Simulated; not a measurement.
# SiO2: a test of stability by relaxation

This session takes SiO2 and sets out to disturb the structure and relax it again.

Program: an electronic-structure code. Level of theory: DFT LDA, scalar-relativistic, plane waves, PAW. These are calculated values, not measurements.

2 further runs of the same task are left out: 2 set aside as unsound or not needed.

### 1 The structure to begin with

The structure is tetragonal, space group P4_12_12 (No. 92). The conventional cell has a = 4.951 Å, b = 4.951 Å, c = 6.883 Å, α = 90.00°, β = 90.00°, γ = 90.00°. Si (site symmetry 2) is surrounded by 4 O at 1.61 Å. O (site symmetry 1) has 2 Si at 1.61 Å as nearest neighbours.

Structure file:

```
Si O
1.0
     4.95082    0.00000    0.00000
     0.00000    4.95082    0.00000
     0.00000    0.00000    6.88320
Si O
4 8
Direct
  0.30357 0.30357 0.00000
  0.19643 0.80357 0.25000
  0.69643 0.69643 0.50000
  0.80357 0.19643 0.75000
  0.23764 0.11173 0.18256
  0.38827 0.73764 0.43256
  0.76236 0.88827 0.68256
  0.61173 0.26236 0.93256
  0.73764 0.38827 0.56744
  0.88827 0.76236 0.31744
  0.26236 0.61173 0.06744
  0.11173 0.23764 0.81744
```

It is the result of an earlier relaxation at this level (volume 14.06 Å³/atom; gap on the mesh: 5.54 eV).

### 2 Zero of energy

The reference gives a free energy of -6890.7426 eV, pressure -0.04 GPa, largest force 0.001 eV/Å and gap on the mesh 5.54 eV. It was computed beforehand with the settings of the runs below.

### 3 Breaking the symmetry

Atom 8 moved 0.15 Å. Displacements in the unstrained cell, with the mean shift removed:

```tsv
atom	ux (Å)	uy (Å)	uz (Å)
Si1	-0.005	-0.006	-0.009
Si2	-0.005	-0.006	-0.009
Si3	-0.005	-0.006	-0.009
Si4	-0.005	-0.006	-0.009
O5	-0.005	-0.006	-0.009
O6	-0.005	-0.006	-0.009
O7	-0.005	-0.006	-0.009
O8	0.060	0.066	0.104
O9	-0.005	-0.006	-0.009
O10	-0.005	-0.006	-0.009
O11	-0.005	-0.006	-0.009
O12	-0.005	-0.006	-0.009
```

### 4 Single point of the disturbed structure

File input.yaml:

```yaml
crystal:
  lattice:
    - [4.9508173212, 0.0, 0.0]
    - [0.0, 4.9508173212, 0.0]
    - [0.0, 0.0, 6.883195347]
  atoms:
    - { symbol: Si, position: [0.3024602617, 0.3023472258, -0.0013753825] }
    - { symbol: Si, position: [0.1953238943, 0.8023472258, 0.2486246175] }
    - { symbol: Si, position: [0.6953238943, 0.6952108584, 0.4986246175] }
    - { symbol: Si, position: [0.8024602617, 0.1952108584, 0.7486246175] }
    - { symbol: O, position: [0.2365354014, 0.110511215, 0.181185052] }
    - { symbol: O, position: [0.3871599051, 0.7364223655, 0.431185052] }
    - { symbol: O, position: [0.7612487546, 0.8870468692, 0.681185052] }
    - { symbol: O, position: [0.6239193148, 0.2757872131, 0.9476896422] }
    - { symbol: O, position: [0.7365354014, 0.3870468692, 0.566064183] }
    - { symbol: O, position: [0.8871599051, 0.7611357187, 0.316064183] }
    - { symbol: O, position: [0.2612487546, 0.610511215, 0.066064183] }
    - { symbol: O, position: [0.1106242509, 0.2364223655, 0.816064183] }
basis:
  ecutwfc: 420
kpoints:
  mp_grid: { grid: [4, 4, 4] }
hamiltonian:
  xc: lda
scf:
  occupations: { method: gaussian, width: 0.05 }
output:
  forces: true
  stress: true
  eigenvalues: true
```

Run with:

```sh
dft run input.yaml --threads 2 --pin off --max-ram 5120MiB --backend cpu --events-out ev --progress --plain --runs-dir out
```

Output, shortened:

```text
Warning: RAYON_NUM_THREADS=2 ignored (pool sized by the plan → 2); use --threads N
[...]
Pseudopotentials: kind: paw
Pseudopotential: Si, paw, valence charge 4, recommended cutoff 420 eV (normal), Si.paw
Pseudopotential: O, paw, valence charge 6, recommended cutoff 420 eV (normal), O.paw
Functional definition: SPW92
[...]
Crystal: 12 atoms, lattice volume = 168.711 Å³
Basis set: ecut = 420 eV, 3291 PW (Γ)
Bands: 44, of which v1, the nominal top of the filled ones, is band 32 counted from 1 (31 counted from 0)
Symmetry: 1 space group operations
Space group: P1 (ITA 1), of the structure as read, at distance tolerance 5.5e-5 Å
k-points: 36 of 64 (time reversal used)
[...]
SCF iter   1: F=—  HF=-6890.683109 eV  |F-HF|=—  |Δ(HF+E_count)|=         —  Δρ=1.24e-2  dr2=2.34e-1  ethr=1.77e-3  ⟨swp⟩=6.8  Hψ=8371  notcnv=0  defer=60
[...]
SCF iter   8: F=-6890.614934 eV  HF=-6890.614934 eV  |F-HF|=4.44e-9  |Δ(HF+E_count)|=   1.99e-9  Δρ=3.00e-6  dr2=1.09e-8  ethr=1.56e-10  ⟨swp⟩=5.0  Hψ=5461  notcnv=0
[...]
SCF converged after 8 iterations
Free energy (F): -6890.614934 eV
[...]
E sigma→0 (E₀):  -6890.614934 eV
Fermi energy:    3.969103 eV
[...]
--- Forces (eV/Å), atoms counted from 1 ---
  atom   1  Si     0.68098349     0.14407333     0.22531947
  atom   2  Si     0.00030551    -0.01081353    -0.17041986
  atom   3  Si    -0.06391648     0.03516366    -0.22832297
  atom   4  Si    -0.57547602     0.46235666     1.37945844
  atom   5  O     -0.07079390    -0.07983169     0.01599342
  atom   6  O      0.04697508    -0.00971273     0.08601979
  atom   7  O     -0.09625207     0.20834291     0.21230882
  atom   8  O     -0.03708113    -0.69224465    -1.79860519
[...]
--- Stress (GPa, compression-positive) ---
       -1.752638       0.192491       0.863397
        0.192491      -0.265206      -0.654001
        0.863396      -0.654001      -2.339960
  P = ⅓ Tr σ = -1.4526 GPa (-14.526 kbar)
--- Band table (eV; the first three rows and the last of 36) ---
[...]
```

Run time: 13 s. Hardware: 2 threads of Arm Neoverse V2, shared host; peak memory 0.44 GiB.

### 5 Relaxing from there

Edit input.yaml of step 4 so:

```diff
@@ -30 +30,6 @@
   eigenvalues: true
+relax:
+  adjacent_minimum: "off"
+  f_tol: 0.01
+  max_steps: 80
+  cell: { stress_tol: 0.1 }
```

Run with:

```sh
dft run input.yaml --threads 2 --pin off --max-ram 5120MiB --backend cpu --events-out ev --progress --plain --runs-dir out
```

Output:

```text
Warning: RAYON_NUM_THREADS=2 ignored (pool sized by the plan → 2); use --threads N
Engine: dft, aarch64-unknown-linux-gnu
[... 4 set-up lines as earlier in the session ...]
  exchange = slater_x
  correlation = pw_c
Crystal: 12 atoms, lattice volume = 168.711 Å³
Basis set: ecut = 420 eV, 3291 PW (Γ)
Bands: 44, of which v1, the nominal top of the filled ones, is band 32 counted from 1 (31 counted from 0)
[... 2 set-up lines as earlier in the session ...]
k-points: 36 of 64 (time reversal used)
Non-local potential: Si, projectors of the file, l = 0: 2, l = 1: 2, l = 2: 2
Non-local potential: O, projectors of the file, l = 0: 2, l = 1: 2, l = 2: 1
PAW form: soft (Blöchl's): semilocal exchange-correlation on the pseudo side does not see the compensation charge
PAW frozen core: Si, regenerated for the run's functional, and the local potential with it (the file was generated under x = pbe(κ = 0.804, μ = 0.2195149727645171), c = pbe(β = 0.06672455060314922))
PAW frozen core: O, regenerated for the run's functional, and the local potential with it (the file was generated under x = pbe(κ = 0.804, μ = 0.2195149727645171), c = pbe(β = 0.06672455060314922))
PAW one-centre angular grid: Si, 110 points (default); XC on 64 Gauss nodes
PAW one-centre angular grid: O, 110 points (default); XC on 64 Gauss nodes
Initial density: superposition of atomic densities (neutral atoms: chi_scale 0, normalization atom), corrected by the library's trained network
Initial wavefunctions: pseudopotential atomic-orbital guess
Functional: x = slater, c = lda
SCF iter   1: F=—  HF=-6890.683109 eV  |F-HF|=—  |Δ(HF+E_count)|=         —  Δρ=1.24e-2  dr2=2.34e-1  ethr=1.77e-3  ⟨swp⟩=6.8  Hψ=8371  notcnv=0  defer=60
preconditioner: auto → Resta (q_TF=auto, 2.321 Å⁻¹)  ε∞=3.0  [insulator: Δε(μ)=5.287 eV  Ē_g=16.291 eV  σ=0.050 eV  W_gap=1.00  n_scr=36 (ndim 8)  ℏωp=22.9 eV  f_vac=0.211  D(μ)=0.00/eV (n_scr^D=0)  ε∞_Penn≈3.0]
SCF iter   2: F=—  HF=-6890.617324 eV  |F-HF|=—  |Δ(HF+E_count)|=   6.58e-2  Δρ=3.37e-3  dr2=6.35e-3  ethr=3.66e-4  ⟨swp⟩=2.1  Hψ=2977  notcnv=0  defer=183
SCF iter   3: F=—  HF=-6890.615581 eV  |F-HF|=—  |Δ(HF+E_count)|=   1.74e-3  Δρ=1.51e-3  dr2=2.20e-3  ethr=9.92e-6  ⟨swp⟩=2.2  Hψ=2364  notcnv=0  defer=183
SCF iter   4: F=—  HF=-6890.615029 eV  |F-HF|=—  |Δ(HF+E_count)|=   5.52e-4  Δρ=5.91e-4  dr2=3.97e-4  ethr=3.43e-6  ⟨swp⟩=1.0  Hψ=1401  notcnv=0  defer=183
SCF iter   5: F=—  HF=-6890.614934 eV  |F-HF|=—  |Δ(HF+E_count)|=   9.51e-5  Δρ=1.41e-4  dr2=3.49e-5  ethr=6.21e-7  ⟨swp⟩=2.0  Hψ=2113  notcnv=0  defer=183
SCF iter   6: F=—  HF=-6890.614933 eV  |F-HF|=—  |Δ(HF+E_count)|=   5.35e-7  Δρ=1.99e-5  dr2=8.86e-7  ethr=5.46e-8  ⟨swp⟩=2.0  Hψ=2144  notcnv=0  defer=183
SCF iter   7: F=—  HF=-6890.614934 eV  |F-HF|=—  |Δ(HF+E_count)|=   9.96e-7  Δρ=1.14e-5  dr2=1.62e-7  ethr=1.56e-10  ⟨swp⟩=12.9  Hψ=8632  notcnv=0
SCF iter   8: F=-6890.614934 eV  HF=-6890.614934 eV  |F-HF|=4.42e-9  |Δ(HF+E_count)|=   2.04e-9  Δρ=3.00e-6  dr2=1.09e-8  ethr=1.56e-10  ⟨swp⟩=4.6  Hψ=5216  notcnv=0
SCF 1 converged in 8 iterations: F = -6890.614934 eV  dr2 = 1.09e-8
relax step   1: F+E_penalty+E_count = -6890.61493434 eV  Δ(F+E_penalty+E_count) = +0.000e0 eV  max|allowed force component| = 1.799e0 eV/Å  Δτ_max = 0.0000 Å  P = -1.453 GPa  Ω = 168.711 Å³  (8 SCF iters, dr2 threshold 1.00e-7 eV, accepted)
Crystal: 12 atoms, lattice volume = 167.951 Å³
Initial density: handed on by an earlier stage of this run
Initial wavefunctions: those handed on with the density
iter 1 solved again at ethr=1.48e-5 eV; its pass at ethr=3.10e-3 eV (dr2=9.49e-3 eV) is discarded
SCF iter   1: F=—  HF=-6890.684761 eV  |F-HF|=—  |Δ(HF+E_count)|=         —  Δρ=2.73e-3  dr2=9.45e-3  ethr=1.48e-5  ⟨swp⟩=3.6  Hψ=7427  notcnv=0
preconditioner: auto → Resta (q_TF=auto, 2.323 Å⁻¹)  ε∞=2.9  [insulator: Δε(μ)=5.507 eV  Ē_g=16.467 eV  σ=0.050 eV  W_gap=1.00  n_scr=36 (ndim 8)  ℏωp=22.9 eV  f_vac=0.196  D(μ)=0.00/eV (n_scr^D=0)  ε∞_Penn≈2.9]
SCF iter   2: F=—  HF=-6890.681831 eV  |F-HF|=—  |Δ(HF+E_count)|=   2.93e-3  Δρ=1.07e-3  dr2=1.58e-3  ethr=1.48e-5  ⟨swp⟩=2.0  Hψ=2524  notcnv=0
SCF iter   3: F=—  HF=-6890.681342 eV  |F-HF|=—  |Δ(HF+E_count)|=   4.89e-4  Δρ=4.68e-4  dr2=2.60e-4  ethr=2.47e-6  ⟨swp⟩=2.2  Hψ=2382  notcnv=0
SCF iter   4: F=—  HF=-6890.681271 eV  |F-HF|=—  |Δ(HF+E_count)|=   7.13e-5  Δρ=8.97e-5  dr2=1.40e-5  ethr=4.06e-7  ⟨swp⟩=2.0  Hψ=2505  notcnv=0
SCF iter   5: F=—  HF=-6890.681270 eV  |F-HF|=—  |Δ(HF+E_count)|=   2.54e-7  Δρ=4.71e-5  dr2=2.97e-6  ethr=2.18e-8  ⟨swp⟩=2.0  Hψ=2409  notcnv=0
SCF iter   6: F=-6890.681270 eV  HF=-6890.681270 eV  |F-HF|=5.46e-8  |Δ(HF+E_count)|=   1.90e-7  Δρ=1.14e-5  dr2=2.44e-7  ethr=1.87e-9  ⟨swp⟩=9.1  Hψ=8047  notcnv=0
SCF 2 converged in 6 iterations: F = -6890.681270 eV  dr2 = 2.44e-7
relax step   2: F+E_penalty+E_count = -6890.68127018 eV  Δ(F+E_penalty+E_count) = -6.634e-2 eV  max|allowed force component| = 1.238e0 eV/Å  Δτ_max = 0.0238 Å  P = -0.853 GPa  Ω = 167.951 Å³  energy of the carried Pulay correction = +3.572e-3 eV  (6 SCF iters, dr2 threshold 1.20e-6 eV, accepted)
Crystal: 12 atoms, lattice volume = 174.012 Å³
Basis set: ecut = 420 eV, 3419 PW (Γ)
iter 1 solved again at ethr=3.84e-4 eV; its pass at ethr=3.10e-3 eV (dr2=2.46e-1 eV) is discarded
SCF iter   1: F=—  HF=-6890.796522 eV  |F-HF|=—  |Δ(HF+E_count)|=         —  Δρ=1.45e-2  dr2=2.49e-1  ethr=3.84e-4  ⟨swp⟩=2.8  Hψ=8558  notcnv=0
preconditioner: auto → Resta (q_TF=auto, 2.309 Å⁻¹)  ε∞=2.9  [insulator: Δε(μ)=5.518 eV  Ē_g=16.484 eV  σ=0.050 eV  W_gap=1.00  n_scr=36 (ndim 8)  ℏωp=22.5 eV  f_vac=0.231  D(μ)=0.00/eV (n_scr^D=0)  ε∞_Penn≈2.9]
SCF iter   2: F=—  HF=-6890.722436 eV  |F-HF|=—  |Δ(HF+E_count)|=   7.41e-2  Δρ=7.26e-3  dr2=5.92e-2  ethr=3.84e-4  ⟨swp⟩=3.2  Hψ=2898  notcnv=0
SCF iter   3: F=—  HF=-6890.704876 eV  |F-HF|=—  |Δ(HF+E_count)|=   1.76e-2  Δρ=3.02e-3  dr2=1.08e-2  ethr=9.26e-5  ⟨swp⟩=2.2  Hψ=2874  notcnv=0
SCF iter   4: F=—  HF=-6890.702045 eV  |F-HF|=—  |Δ(HF+E_count)|=   2.83e-3  Δρ=4.98e-4  dr2=2.66e-4  ethr=1.68e-5  ⟨swp⟩=2.0  Hψ=2754  notcnv=0
SCF iter   5: F=—  HF=-6890.702111 eV  |F-HF|=—  |Δ(HF+E_count)|=   6.61e-5  Δρ=1.57e-4  dr2=3.40e-5  ethr=4.16e-7  ⟨swp⟩=2.5  Hψ=2746  notcnv=0
SCF iter   6: F=—  HF=-6890.702113 eV  |F-HF|=—  |Δ(HF+E_count)|=   1.46e-6  Δρ=5.84e-5  dr2=5.48e-6  ethr=5.31e-8  ⟨swp⟩=2.0  Hψ=2503  notcnv=0
SCF iter   7: F=-6890.702115 eV  HF=-6890.702115 eV  |F-HF|=2.17e-7  |Δ(HF+E_count)|=   2.15e-6  Δρ=1.28e-5  dr2=3.34e-7  ethr=1.87e-9  ⟨swp⟩=8.8  Hψ=7586  notcnv=0
SCF 3 converged in 7 iterations: F = -6890.702115 eV  dr2 = 3.34e-7
relax step   3: F+E_penalty+E_count = -6890.70211532 eV  Δ(F+E_penalty+E_count) = -2.085e-2 eV  max|allowed force component| = 9.666e-2 eV/Å  Δτ_max = 0.2000 Å  P = -0.188 GPa  Ω = 174.012 Å³  energy of the carried Pulay correction = -2.448e-2 eV  (7 SCF iters, dr2 threshold 1.20e-6 eV, accepted)
[... 12 lines left out ...]
relax step   4: F+E_penalty+E_count = -6890.73752447 eV  Δ(F+E_penalty+E_count) = -3.541e-2 eV  max|allowed force component| = 8.059e-3 eV/Å  Δτ_max = 0.0791 Å  P = -0.035 GPa  Ω = 169.660 Å³  energy of the carried Pulay correction = -4.439e-3 eV  (7 SCF iters, dr2 threshold 5.84e-7 eV, accepted)
[... 12 lines left out ...]
relax step   5: F+E_penalty+E_count = -6890.74500409 eV  Δ(F+E_penalty+E_count) = -7.480e-3 eV  max|allowed force component| = 3.453e-2 eV/Å  Δτ_max = 0.0274 Å  P = -0.111 GPa  Ω = 168.186 Å³  energy of the carried Pulay correction = +2.468e-3 eV  (8 SCF iters, accepted)
[... 9 lines left out ...]
relax step   6: F+E_penalty+E_count = -6890.74489614 eV  Δ(F+E_penalty+E_count) = +1.080e-4 eV  max|allowed force component| = 1.055e-3 eV/Å  Δτ_max = 0.0062 Å  P = -0.000 GPa  Ω = 168.246 Å³  energy of the carried Pulay correction = +2.185e-3 eV  (5 SCF iters, dr2 threshold 8.22e-8 eV, accepted)
Initial wavefunctions: pseudopotential atomic-orbital guess (no wavefunctions were taken with the density)
iter 1 solved again at ethr=1.59e-7 eV; its pass at ethr=3.10e-3 eV (dr2=1.01e-4 eV) is discarded
SCF iter   1: F=—  HF=-6890.742458 eV  |F-HF|=—  |Δ(HF+E_count)|=         —  Δρ=3.26e-5  dr2=3.29e-7  ethr=1.59e-7  ⟨swp⟩=3.7  Hψ=12797  notcnv=0
preconditioner: auto → Resta (q_TF=auto, 2.322 Å⁻¹)  ε∞=2.9  [insulator: Δε(μ)=5.549 eV  Ē_g=16.513 eV  σ=0.050 eV  W_gap=1.00  n_scr=36 (ndim 8)  ℏωp=22.9 eV  f_vac=0.202  D(μ)=0.00/eV (n_scr^D=0)  ε∞_Penn≈2.9]
SCF iter   2: F=—  HF=-6890.742459 eV  |F-HF|=—  |Δ(HF+E_count)|=   6.43e-7  Δρ=1.45e-5  dr2=7.92e-8  ethr=5.14e-10  ⟨swp⟩=2.1  Hψ=2757  notcnv=0
SCF iter   3: F=—  HF=-6890.742459 eV  |F-HF|=—  |Δ(HF+E_count)|=   1.46e-8  Δρ=6.15e-6  dr2=1.34e-8  ethr=1.24e-10  ⟨swp⟩=1.6  Hψ=2055  notcnv=0
SCF iter   4: F=—  HF=-6890.742459 eV  |F-HF|=—  |Δ(HF+E_count)|=   6.32e-9  Δρ=4.69e-7  dr2=5.84e-10  ethr=2.10e-11  ⟨swp⟩=2.0  Hψ=2411  notcnv=0
SCF iter   5: F=-6890.742459 eV  HF=-6890.742459 eV  |F-HF|=1.69e-10  |Δ(HF+E_count)|=  4.86e-10  Δρ=4.23e-7  dr2=2.19e-10  ethr=1.00e-12  ⟨swp⟩=6.3  Hψ=5892  notcnv=0
SCF 7 converged in 5 iterations: F = -6890.742459 eV  dr2 = 2.19e-10
relax step   7: F+E_penalty+E_count = -6890.74245889 eV  Δ(F+E_penalty+E_count) = +2.437e-3 eV  max|allowed force component| = 1.053e-3 eV/Å  Δτ_max = 0.0000 Å  P = -0.022 GPa  Ω = 168.246 Å³  stress off target by 3.25e-2 GPa  SCF on the basis re-selected at this cell (its energy is not comparable with the rows above)  (5 SCF iters)
basis re-selected at this cell: Δ(F+E_penalty+E_count) = +2.437e-3 eV, ΔP = -0.022 GPa vs the last step (what re-selecting the basis moved, of the pressure what is left beyond the Pulay correction that the steps carried, after the strain that the cell walked since its last selection, with what the two solves' SCF thresholds leave and, on support functions, any second-order correction that the steps lacked; it is no measure of the basis error at this ecutwfc). This SCF's stress stands 3.25e-2 GPa from its target on what of the cell is left free (relax.cell.stress_tol is 1.00e-1 GPa) and its largest allowed force component is 1.05e-3 eV/Å (relax.f_tol is 1.00e-2 eV/Å): within both
SCF converged after 5 iterations
Free energy (F): -6890.742459 eV
Harris-Foulkes:  -6890.742459 eV  (|F-HF|=1.69e-10)
Internal energy: -6890.742459 eV  (E = F + TS)
E sigma→0 (E₀):  -6890.742459 eV
Fermi energy:    4.010209 eV
--- Per-component energies (eV) ---
  E_band       = -361.325083
  E_kinetic    = 1603.057824
  E_local      = -4429.681629  (includes V_loc(G=0)·N_el)
  E_nonlocal   = 502.560452
  E_hartree    = 1610.455017
  E_xc         = -803.186292
  E_vxc        = -939.911066  (∫ρ·V_xc dr)
  E_paw        = -3132.429973  (= ΣΔE_a)
  E_vpaw       = -318.281769  (= ΣTr[D̂ρ^β])
  E_aug_tail   = 0.021297  (compensation charges beyond the density's cutoff)
  E_ewald      = -2242.651850
  E_core_change = 1.112695  (= ΣΔE_core)
  E_smearing   = -0.000000  (= −TS)
  E_closure    = 0.000000  (closes the sum)
  Σ components = -6890.742459   (vs F -6890.742459, Δ=0.00e0)
--- Forces (eV/Å), atoms counted from 1 ---
  atom   1  Si     0.00058315    -0.00036101    -0.00035142
  atom   2  Si    -0.00075880     0.00049867     0.00105313
  atom   3  Si    -0.00022528    -0.00042848    -0.00030040
  atom   4  Si    -0.00014024    -0.00051106    -0.00075045
  atom   5  O     -0.00010264    -0.00037757     0.00022713
  atom   6  O      0.00073075    -0.00000166     0.00009907
  atom   7  O      0.00033081     0.00093245     0.00060475
  atom   8  O     -0.00091673    -0.00036032    -0.00005306
  atom   9  O     -0.00014565     0.00027279     0.00001201
  atom  10  O      0.00077549    -0.00007525    -0.00040599
  atom  11  O      0.00029678    -0.00012272    -0.00027803
  atom  12  O     -0.00042703     0.00053431     0.00014208
  max |Σ_I F_I| component: 1.16e-6 eV/Å
--- Stress (GPa, compression-positive) ---
       -0.019387      -0.000084       0.000685
       -0.000084      -0.015380       0.000943
        0.000685       0.000943      -0.032411
  P = ⅓ Tr σ = -0.0224 GPa (-0.224 kbar)
--- Band table (eV; the first three rows and the last of 36) ---
  k-point 0: bands = ["-18.0293", "-17.0831", "-17.0829", "-15.8572", "-15.8033", "-15.7968", "-15.7875", "-15.7875", "-8.2775", "-6.1536", "-6.1521", "-4.6268", "-4.4894", "-4.4884", "-3.9744", "-3.8115", "-1.8197", "-1.7954", "-1.7946", "-1.2045", "-1.0669", "-0.7909", "-0.5624", "-0.5269", "-0.5267", "-0.0866", "-0.0855", "-0.0578", "0.5450", "0.9165", "0.9186", "1.2354", "6.7850", "9.8596", "9.8600", "10.3845", "10.3851", "10.6940", "11.1864", "12.0553", "12.2171", "12.2185", "12.5169", "12.6959"]
  k-point 1: bands = ["-17.9629", "-17.4664", "-16.6621", "-15.9684", "-15.8005", "-15.7959", "-15.7897", "-15.7889", "-8.0970", "-6.9105", "-5.4696", "-4.7108", "-4.4655", "-4.3728", "-4.0867", "-3.9159", "-1.7593", "-1.7534", "-1.6649", "-1.1547", "-1.0016", "-0.7700", "-0.7188", "-0.6307", "-0.5666", "-0.4437", "0.0695", "0.3542", "0.5869", "0.7069", "0.8955", "1.1198", "7.1438", "9.1682", "10.0665", "10.4587", "10.7054", "10.8052", "10.9680", "11.9979", "12.0346", "12.3407", "12.3533", "12.4482"]
  k-point 2: bands = ["-17.7695", "-17.7693", "-16.2641", "-16.2639", "-15.7944", "-15.7941", "-15.7933", "-15.7931", "-7.6037", "-7.6035", "-4.9788", "-4.9787", "-4.3062", "-4.3061", "-4.1523", "-4.1521", "-1.7023", "-1.7021", "-1.3431", "-1.3430", "-0.8674", "-0.8672", "-0.6812", "-0.6811", "-0.6681", "-0.6680", "0.3611", "0.3616", "0.6799", "0.6801", "0.8407", "0.8411", "8.0577", "8.0580", "10.4352", "10.4356", "10.7893", "10.7894", "11.5183", "11.5185", "11.7714", "11.7718", "12.5709", "12.5710"]
  k-point 35: bands = ["-17.0418", "-17.0416", "-17.0416", "-17.0415", "-15.8768", "-15.8767", "-15.8766", "-15.8765", "-6.1859", "-6.1859", "-6.1858", "-6.1857", "-3.8397", "-3.8396", "-3.8395", "-3.8395", "-1.8253", "-1.8252", "-1.8252", "-1.8251", "-1.0608", "-1.0606", "-1.0605", "-1.0604", "-0.1242", "-0.1242", "-0.1241", "-0.1240", "0.6268", "0.6268", "0.6269", "0.6270", "10.2793", "10.2794", "10.2794", "10.2796", "10.8876", "10.8877", "10.8880", "10.8881", "11.4267", "11.4268", "11.4271", "11.4271"]
--- Relaxed structure (6 steps of the walk, 6 accepted, 1 SCFs on fresh bases) ---
  F+E_penalty+E_count = -6890.74245889 eV   max|allowed force component| = 1.053e-3 eV/Å   (the final SCF, on the basis selected at the relaxed cell)
  cell:  # Å, volume = 168.2460 Å³
    - [4.946081879839459, 8.998344878833829e-6, -1.79705676897332e-5]
    - [8.998344878833829e-6, 4.9466066929380785, -3.228441162532562e-5]
    - [-2.498474895755968e-5, -4.488550020387572e-5, 6.876634926868812]
  atoms:
    - { symbol: Si, position: [0.3041181212089516, 0.30397438669487986, 8.60968077476202e-7] }
    - { symbol: Si, position: [0.1958846585834776, 0.8039739194169382, 0.2499848863999541] }
    - { symbol: Si, position: [0.6958844128132833, 0.6960267286321647, 0.5000088656794056] }
    - { symbol: Si, position: [0.8041188633546607, 0.19602817237984385, 0.7500051891460773] }
    - { symbol: O, position: [0.23780259396976852, 0.11254171432899332, 0.18299775428768442] }
    - { symbol: O, position: [0.38718213515947797, 0.737082649626566, 0.4329642583517522] }
    - { symbol: O, position: [0.7621671318465262, 0.8874615322729205, 0.6830136022957641] }
    - { symbol: O, position: [0.6128441261968485, 0.2629416268387154, 0.9329950021953595] }
    - { symbol: O, position: [0.7378061706393058, 0.3874619739714883, 0.5670050122924223] }
    - { symbol: O, position: [0.8871837395997272, 0.7629163444443081, 0.31703229357953244] }
    - { symbol: O, position: [0.2621655560280975, 0.6125400467869183, 0.06698030505717029] }
    - { symbol: O, position: [0.11284249049987503, 0.2370509042062618, 0.8170119699468] }
```

It took 1.7 min on 2 threads of Arm Neoverse V2, shared host; peak memory 0.48 GiB.

The steps of the relaxation:

```
step  E - E(step 1) (eV/cell)  largest force component (eV/Å)  pressure (GPa)  volume (Å³)
   1                   0.0000                          1.7986           -1.45       168.71
   2                  -0.0663                          1.2378           -0.85       167.95
   3                  -0.0872                          0.0967           -0.19       174.01
   4                  -0.1226                          0.0081           -0.04       169.66
   5                  -0.1301                          0.0345           -0.11       168.19
   6                  -0.1300                          0.0011            0.00       168.25
   7                  -0.1275                          0.0011           -0.02       168.25
```

Step 1 is the start. Step 7 repeats the geometry before it on a plane-wave basis chosen anew for that cell, so its energy need not be comparable with the rows above.

|  | before | after | change |
| --- | --- | --- | --- |
| a (Å) | 4.951 | 4.946 | -0.1 % |
| b (Å) | 4.951 | 4.947 | -0.1 % |
| c (Å) | 6.883 | 6.877 | -0.1 % |
| volume (Å³/atom) | 14.06 | 14.02 | -0.3 % |
| shortest distance (Å) | 1.608 | 1.608 | 0.0 % |
| space group (0.01 Å) | P1 | P4_12_12 | changed |

### 6 Outcome

| quantity | value |
| --- | --- |
| cost of the disturbance | 10.6 meV/atom |
| end of the relaxation, from the reference | +0.0 meV/atom |
| final space group | P4_12_12 (tolerance 0.05 Å; reference P4_12_12) |
| volume change | -0.28 % |

What this shows: It comes back to the reference (within 1.5 meV/atom), so the structure resists this disturbance.
